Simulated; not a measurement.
# CaNi2 (Fd-3m): a series of runs

One crystal, CaNi2, is run at these levels: LDA; tasks: single point, equation of state.

Everything below comes from runs of the program. Logs are shortened: lines on timing, memory, paths and dates and some standing lists are left out, and cuts for length are marked.

## 1. Starting point

It takes space group Fd-3m (No. 227, cubic). Conventional cell: a = 7.125 Å, b = 7.125 Å, c = 7.125 Å, α = 90.00°, β = 90.00°, γ = 90.00°. Ni (site symmetry -3m) is surrounded by 6 Ni at 2.52 Å. Around Ca (site symmetry -43m) lie 12 Ni at 2.95 Å and 4 Ca at 3.09 Å.

The cell is a database's computed one.

## 2. Single point, LDA, collinear spin, ferromagnetic start, 14.17 Å³/atom (volume scaled by 0.94)

File input.yaml:

```yaml
crystal:
  lattice:
    - [0.0, 3.4899370337, 3.4899370337]
    - [3.4899370337, 0.0, 3.4899370337]
    - [3.4899370337, 3.4899370337, 0.0]
  atoms:
    - { symbol: Ni, position: [0.125, 0.125, 0.625], spin: 1.0 }
    - { symbol: Ni, position: [0.125, 0.625, 0.125], spin: 1.0 }
    - { symbol: Ni, position: [0.625, 0.125, 0.125], spin: 1.0 }
    - { symbol: Ni, position: [0.125, 0.125, 0.125], spin: 1.0 }
    - { symbol: Ca, position: [0.75, 0.75, 0.75] }
    - { symbol: Ca, position: [0.5, 0.5, 0.5] }
hamiltonian:
  xc: lda
  pseudopotentials: { kind: paw }
magnetization:
  spin_polarized: true
kpoints:
  mp_grid: { grid: [7, 7, 7] }
scf:
  occupations: { method: fermi_dirac, width: 0.05 }
output:
  forces: true
  stress: true
  eigenvalues: true
  write_density: true
  write_potential: true
  elf: true
  volumetric_format: npy
```

Potentials or basis: built-in PAW.

Started as:

```
$ dft run input.yaml --threads 2 --pin off --max-ram 5120MiB --backend cpu --events-out ev --progress --plain --runs-dir out
```

The program printed:

```text
Warning: RAYON_NUM_THREADS=2 ignored (pool sized by the plan → 2); use --threads N
Engine: dft, x86_64-unknown-linux-gnu
Pseudopotentials: kind: paw
Pseudopotential: Ni, paw, valence charge 18, recommended cutoff 420 eV (normal), Ni.paw
Pseudopotential: Ca, paw, valence charge 10, recommended cutoff 420 eV (normal), Ca.paw
Functional definition: SPW92
  exchange = slater_x
  correlation = pw_c
Crystal: 6 atoms, lattice volume = 85.012 Å³
Basis set: ecut = 420 eV, 1687 PW (Γ)
Bands: 58, of which v1, the nominal top of the filled ones, is band 46 counted from 1 (45 counted from 0)
Symmetry: 48 space group operations
Space group: Fd-3m (ITA 227), of the structure as read, at distance tolerance 4.4e-5 Å
Magnetic group: BNS 227.128 (UNI 1630), of the structure as read, at distance tolerance 4.4e-5 Å
k-points: 20 of 343
Non-local potential: Ni, projectors of the file, l = 0: 3, l = 1: 2, l = 2: 3, l = 3: 1
Non-local potential: Ca, projectors of the file, l = 0: 3, l = 1: 2, l = 2: 2
PAW form: soft (Blöchl's): semilocal exchange-correlation on the pseudo side does not see the compensation charge
PAW frozen core: Ni, regenerated for the run's functional, and the local potential with it (the file was generated under x = pbe(κ = 0.804, μ = 0.2195149727645171), c = pbe(β = 0.06672455060314922))
PAW frozen core: Ca, regenerated for the run's functional, and the local potential with it (the file was generated under x = pbe(κ = 0.804, μ = 0.2195149727645171), c = pbe(β = 0.06672455060314922))
PAW one-centre angular grid: Ni, 590 points (default); XC on 64 Gauss nodes
PAW one-centre angular grid: Ca, 110 points (default); XC on 64 Gauss nodes
Initial density: superposition of atomic densities (chi_scale 0.1, normalization cell, long waves kept (reshape's long-wave potential 0.00 eV rms))
Starting moments: Σ|m| = 4 μB on 4 of 6 sites
Initial wavefunctions: pseudopotential atomic-orbital guess
Functional: x = slater, c = lda
SCF iter   1: F=—  HF=-26645.528265 eV  |F-HF|=—  |Δ(HF+E_count)|=         —  Δρ=1.64e-1 (↑1.64e-1 ↓7.94e-2)  dr2=3.84e1  dr2_m=1.65e0  M=1.781 μB ∫|m|=2.192 μB  β_m=0.30  ethr=3.10e-3  ⟨swp⟩=8.7  Hψ=10358  notcnv=0  defer=4
Mixer restart at iter 1: flushing history
[... 20 lines left out ...]
Absolute magnetization: 0.0000 μB (∫|ρ↑−ρ↓|, with the PAW one-centre terms)
Spin contamination: 0.0000 ħ² per cell (⟨S²⟩ above its minimum at these occupations)
Per-site moments (μB) at R_I (Å): [(9.661199505653886e-9, 1.0179502337578754), (9.661200005141323e-9, 1.0179502337578754), (9.661199542847511e-9, 1.0179502337578754), (9.661199529463386e-9, 1.0179502337578754), (4.0231982772281304e-8, 1.193652454783471), (4.0231982906868334e-8, 1.193652454783471)]
Free energy (F): -26640.159065 eV
Harris-Foulkes:  -26640.159065 eV  (|F-HF|=8.00e-11)
Internal energy: -26640.112541 eV  (E = F + TS)
E sigma→0 (E₀):  -26640.135803 eV
Entropy (-TS):   -0.046524 eV (-7.754 meV/atom)
Fermi energy:    14.279748 eV
--- Per-component energies (eV) ---
  E_band       = -1511.833675
  E_kinetic    = 1706.498558
  E_local      = -18085.746718  (includes V_loc(G=0)·N_el)
  E_nonlocal   = 2693.043023
  E_hartree    = 7602.279097
  E_xc         = -613.289883
  E_vxc        = -783.917242  (∫ρ·V_xc dr)
  E_paw        = -7891.222116  (= ΣΔE_a)
  E_vpaw       = -2246.272501  (= ΣTr[D̂ρ^β])
  E_aug_tail   = 0.001644  (compensation charges beyond the density's cutoff)
  E_ewald      = -12053.978959
  E_core_change = 2.302813  (= ΣΔE_core)
  E_smearing   = -0.046524  (= −TS)
  E_closure    = -0.000000  (closes the sum)
  Σ components = -26640.159065   (vs F -26640.159065, Δ=0.00e0)
--- Forces (eV/Å), atoms counted from 1 ---
  atom   1  Ni     0.00000000    -0.00000000    -0.00000000
  atom   2  Ni     0.00000000    -0.00000000     0.00000000
  atom   3  Ni     0.00000000    -0.00000000    -0.00000000
  atom   4  Ni     0.00000000    -0.00000000    -0.00000000
  atom   5  Ca     0.00000000     0.00000000    -0.00000000
  atom   6  Ca    -0.00000000    -0.00000000    -0.00000000
  max |Σ_I F_I| component: 1.27e-17 eV/Å
--- Stress (GPa, compression-positive) ---
       -0.931686       0.000000      -0.000000
       -0.000000      -0.931686       0.000000
       -0.000000       0.000000      -0.931686
  P = ⅓ Tr σ = -0.9317 GPa (-9.317 kbar)
--- Band table (eV; the first three rows and the last of 40) ---
  k-point 0 ↑: bands = ["-87.7990", "-87.7725", "-87.7725", "-87.7725", "-48.8351", "-48.6848", "-48.6848", "-48.6848", "-48.5945", "-48.5945", "-48.5553", "-48.5553", "-48.5553", "-48.5229", "-48.5229", "-48.5229", "-25.4567", "-25.2295", "-6.9543", "-6.9543", "-6.9543", "-6.5325", "-6.5325", "-6.5325", "7.0335", "10.5455", "10.8943", "10.8943", "10.8943", "11.7974", "11.7974", "11.8547", "11.8547", "11.8547", "13.3999", "13.3999", "13.3999", "13.4559", "13.4559", "13.4559", "13.5026", "13.5026", "14.4369", "14.4369", "14.4369", "14.6404", "14.6404", "14.8963", "14.8963", "14.8963", "15.1486", "17.1052", "17.1052", "17.1052", "20.6858", "20.6858", "22.3283", "22.3283"]
  k-point 1 ↑: bands = ["-87.7980", "-87.7735", "-87.7725", "-87.7725", "-48.8286", "-48.6864", "-48.6827", "-48.6827", "-48.5930", "-48.5930", "-48.5605", "-48.5560", "-48.5560", "-48.5259", "-48.5259", "-48.5229", "-25.4482", "-25.2379", "-6.9656", "-6.9656", "-6.9575", "-6.5355", "-6.5206", "-6.5206", "7.2503", "10.6125", "10.9227", "10.9353", "10.9353", "11.7738", "11.8262", "11.8262", "11.8981", "11.8981", "13.2193", "13.2870", "13.2870", "13.3273", "13.3273", "13.4488", "13.4774", "13.4774", "13.9854", "13.9854", "14.2278", "14.4369", "14.9782", "14.9900", "14.9900", "15.3191", "15.3191", "17.0736", "17.0736", "17.7017", "20.5884", "20.5884", "22.0273", "22.4320"]
  k-point 2 ↑: bands = ["-87.7955", "-87.7760", "-87.7725", "-87.7725", "-48.8121", "-48.6914", "-48.6779", "-48.6779", "-48.5884", "-48.5884", "-48.5723", "-48.5584", "-48.5584", "-48.5330", "-48.5330", "-48.5229", "-25.4262", "-25.2598", "-6.9890", "-6.9890", "-6.9721", "-6.5337", "-6.4962", "-6.4962", "7.8507", "10.6362", "11.0406", "11.0406", "11.0844", "11.5530", "11.9003", "11.9003", "12.0485", "12.0485", "12.7807", "12.9493", "12.9493", "12.9698", "13.0134", "13.0134", "13.4331", "13.4574", "13.4574", "13.6766", "13.6766", "14.4369", "15.1131", "15.5687", "15.5687", "15.7884", "15.7884", "16.9913", "16.9913", "18.2051", "20.3697", "20.3697", "20.9136", "21.8541"]
  k-point 19 ↓: bands = ["-87.7876", "-87.7839", "-87.7725", "-87.7725", "-48.7609", "-48.7363", "-48.6634", "-48.6610", "-48.5887", "-48.5853", "-48.5759", "-48.5652", "-48.5520", "-48.5499", "-48.5425", "-48.5337", "-25.3585", "-25.3274", "-7.0907", "-7.0616", "-6.7998", "-6.7014", "-6.4285", "-6.4093", "9.5142", "10.0373", "11.2289", "11.3859", "11.6375", "11.6677", "11.8887", "11.8921", "11.9151", "12.0147", "12.2625", "12.3930", "12.4098", "12.6007", "12.7713", "12.8405", "13.0825", "13.1565", "13.2063", "13.3025", "13.6583", "13.8095", "14.3249", "14.8947", "16.5126", "16.9694", "17.1415", "17.1693", "18.1782", "18.2167", "19.2192", "19.5221", "19.9396", "20.0766"]
```

It took 4 s on 2 threads of AMD EPYC 9B45 (Zen 5), shared host; peak memory 0.58 GiB.

What came out:

* Free energy: -26640.1591 eV
* Pressure: -0.9 GPa
* Band gap on the k mesh: none (metal or under the smearing width)
* Net moment: 0.00 μB per cell
* Absolute moment: 0.00 μB per cell

Caveat: the PAW data sets come from PBE, with cores solved anew for the run's functional, which leaves a small shift of forces and pressure; the starting moments weren't kept.

## 3. Single point, LDA, collinear spin, ferromagnetic start, 14.47 Å³/atom (volume scaled by 0.96)

input.yaml, as its differences from that of step 2:

```diff
@@ -2,5 +2,5 @@
   lattice:
-    - [0.0, 3.4899370337, 3.4899370337]
-    - [3.4899370337, 0.0, 3.4899370337]
-    - [3.4899370337, 3.4899370337, 0.0]
+    - [0.0, 3.5145148648, 3.5145148648]
+    - [3.5145148648, 0.0, 3.5145148648]
+    - [3.5145148648, 3.5145148648, 0.0]
   atoms:
@@ -25,5 +25 @@
   eigenvalues: true
-  write_density: true
-  write_potential: true
-  elf: true
-  volumetric_format: npy
```

Potentials or basis: built-in PAW.

Started as:

```
$ dft run input.yaml --threads 2 --pin off --max-ram 5120MiB --backend cpu --events-out ev --progress --plain --runs-dir out
```

Wall time 3.3 s (2 threads of AMD EPYC 9B45 (Zen 5), shared host); peak memory 0.57 GiB.

It converged, with:

```yaml
Free_energy: -26640.1353 eV
Pressure: -3.2 GPa
Band_gap_on_the_k_mesh: none (metal or under the smearing width)
Net_moment: 0.00 μB per cell
Absolute_moment: 0.00 μB per cell
```

Caveat: the PAW data sets come from PBE, with cores solved anew for the run's functional, which leaves a small shift of forces and pressure; the starting moments weren't kept.

## 4. Single point, LDA, collinear spin, ferromagnetic start, 14.77 Å³/atom (volume scaled by 0.98)

input.yaml, as its differences from that of step 3:

```diff
@@ -2,5 +2,5 @@
   lattice:
-    - [0.0, 3.5145148648, 3.5145148648]
-    - [3.5145148648, 0.0, 3.5145148648]
-    - [3.5145148648, 3.5145148648, 0.0]
+    - [0.0, 3.5387536643, 3.5387536643]
+    - [3.5387536643, 0.0, 3.5387536643]
+    - [3.5387536643, 3.5387536643, 0.0]
   atoms:
```

Started as:

```
$ dft run input.yaml --threads 2 --pin off --max-ram 5120MiB --backend cpu --events-out ev --progress --plain --runs-dir out
```

Run time: 3.4 s. Hardware: 2 threads of AMD EPYC 9B45 (Zen 5), shared host; peak memory 0.57 GiB.

It converged, with:

```yaml
Free_energy: -26640.0872 eV
Pressure: -5.3 GPa
Band_gap_on_the_k_mesh: none (metal or under the smearing width)
Net_moment: 0.00 μB per cell
Absolute_moment: 0.00 μB per cell
```

Caveat: the PAW data sets come from PBE, with cores solved anew for the run's functional, which leaves a small shift of forces and pressure; the starting moments weren't kept.

## 5. Single point, LDA, collinear spin, ferromagnetic start, 15.07 Å³/atom

input.yaml, as its differences from that of step 4:

```diff
@@ -2,5 +2,5 @@
   lattice:
-    - [0.0, 3.5387536643, 3.5387536643]
-    - [3.5387536643, 0.0, 3.5387536643]
-    - [3.5387536643, 3.5387536643, 0.0]
+    - [0.0, 3.5626648874, 3.5626648874]
+    - [3.5626648874, 0.0, 3.5626648874]
+    - [3.5626648874, 3.5626648874, 0.0]
   atoms:
```

Started as:

```
$ dft run input.yaml --threads 2 --pin off --max-ram 5120MiB --backend cpu --events-out ev --progress --plain --runs-dir out
```

Run time: 3.6 s. Hardware: 2 threads of AMD EPYC 9B45 (Zen 5), shared host; peak memory 0.56 GiB.

The run converged. Its results:

```yaml
Free_energy: -26640.0172 eV
Pressure: -7.1 GPa
Band_gap_on_the_k_mesh: none (metal or under the smearing width)
Net_moment: 0.00 μB per cell
Absolute_moment: 0.00 μB per cell
```

Caveat: the PAW data sets come from PBE, with cores solved anew for the run's functional, which leaves a small shift of forces and pressure; the starting moments weren't kept.

## 6. Single point, LDA, collinear spin, ferromagnetic start, 15.37 Å³/atom (volume scaled by 1.02)

input.yaml, as its differences from that of step 5:

```diff
@@ -2,5 +2,5 @@
   lattice:
-    - [0.0, 3.5626648874, 3.5626648874]
-    - [3.5626648874, 0.0, 3.5626648874]
-    - [3.5626648874, 3.5626648874, 0.0]
+    - [0.0, 3.5862593822, 3.5862593822]
+    - [3.5862593822, 0.0, 3.5862593822]
+    - [3.5862593822, 3.5862593822, 0.0]
   atoms:
@@ -25 +25,5 @@
   eigenvalues: true
+  write_density: true
+  write_potential: true
+  elf: true
+  volumetric_format: npy
```

Potentials or basis: built-in PAW.

Started as:

```
$ dft run input.yaml --threads 2 --pin off --max-ram 5120MiB --backend cpu --events-out ev --progress --plain --runs-dir out
```

It took 4 s on 2 threads of AMD EPYC 9B45 (Zen 5), shared host; peak memory 0.57 GiB.

Results (log left out):

| Item | Value |
| --- | --- |
| Free energy | -26639.9280 eV |
| Pressure | -8.7 GPa |
| Band gap on the k mesh | none (metal or under the smearing width) |
| Net moment | 0.00 μB per cell |
| Absolute moment | 0.00 μB per cell |

Caveat: the PAW data sets come from PBE, with cores solved anew for the run's functional, which leaves a small shift of forces and pressure; the starting moments weren't kept.

## 7. Single point, LDA, collinear spin, ferromagnetic start, 15.68 Å³/atom (volume scaled by 1.04)

input.yaml, as its differences from that of step 6:

```diff
@@ -2,5 +2,5 @@
   lattice:
-    - [0.0, 3.5862593822, 3.5862593822]
-    - [3.5862593822, 0.0, 3.5862593822]
-    - [3.5862593822, 3.5862593822, 0.0]
+    - [0.0, 3.6095474333, 3.6095474333]
+    - [3.6095474333, 0.0, 3.6095474333]
+    - [3.6095474333, 3.6095474333, 0.0]
   atoms:
@@ -25,5 +25 @@
   eigenvalues: true
-  write_density: true
-  write_potential: true
-  elf: true
-  volumetric_format: npy
```

Started as:

```
$ dft run input.yaml --threads 2 --pin off --max-ram 5120MiB --backend cpu --events-out ev --progress --plain --runs-dir out
```

Wall time 3.6 s (2 threads of AMD EPYC 9B45 (Zen 5), shared host); peak memory 0.57 GiB.

Results (log left out):

```
Free energy            : -26639.8214 eV
Pressure               : -10.1 GPa
Band gap on the k mesh : none (metal or under the smearing width)
Net moment             : 0.00 μB per cell
Absolute moment        : 0.00 μB per cell
```

Caveat: the PAW data sets come from PBE, with cores solved anew for the run's functional, which leaves a small shift of forces and pressure; the starting moments weren't kept.

## 8. Single point, LDA, collinear spin, ferromagnetic start, 15.98 Å³/atom (volume scaled by 1.06)

input.yaml, as its differences from that of step 7:

```diff
@@ -2,5 +2,5 @@
   lattice:
-    - [0.0, 3.6095474333, 3.6095474333]
-    - [3.6095474333, 0.0, 3.6095474333]
-    - [3.6095474333, 3.6095474333, 0.0]
+    - [0.0, 3.6325388012, 3.6325388012]
+    - [3.6325388012, 0.0, 3.6325388012]
+    - [3.6325388012, 3.6325388012, 0.0]
   atoms:
```

Started as:

```
$ dft run input.yaml --threads 2 --pin off --max-ram 5120MiB --backend cpu --events-out ev --progress --plain --runs-dir out
```

It took 3.7 s on 2 threads of AMD EPYC 9B45 (Zen 5), shared host; peak memory 0.55 GiB.

It converged, with:

```
Free energy            : -26639.6995 eV
Pressure               : -11.4 GPa
Band gap on the k mesh : none (metal or under the smearing width)
Net moment             : 0.00 μB per cell
Absolute moment        : 0.00 μB per cell
```

Caveat: the PAW data sets come from PBE, with cores solved anew for the run's functional, which leaves a small shift of forces and pressure; the starting moments weren't kept.

## 9. Equation of state, LDA, collinear spin, ferromagnetic start

Potentials or basis: built-in PAW.

No new run: the results of the series are fitted here.

Results:

```yaml
Equilibrium_volume: "14.06 Å³/atom (rough: see the caveat)"
Bulk_modulus: 118 GPa (rough)
```

Energy against volume, from the lowest point:
```csv
volume (Å³/atom),energy (meV/atom)
14.169,0.00
14.470,3.95
14.772,11.98
15.073,23.64
15.375,38.52
15.676,56.27
15.978,76.59
```

Caveat: the minimum lies near or beyond the end of the volumes run.
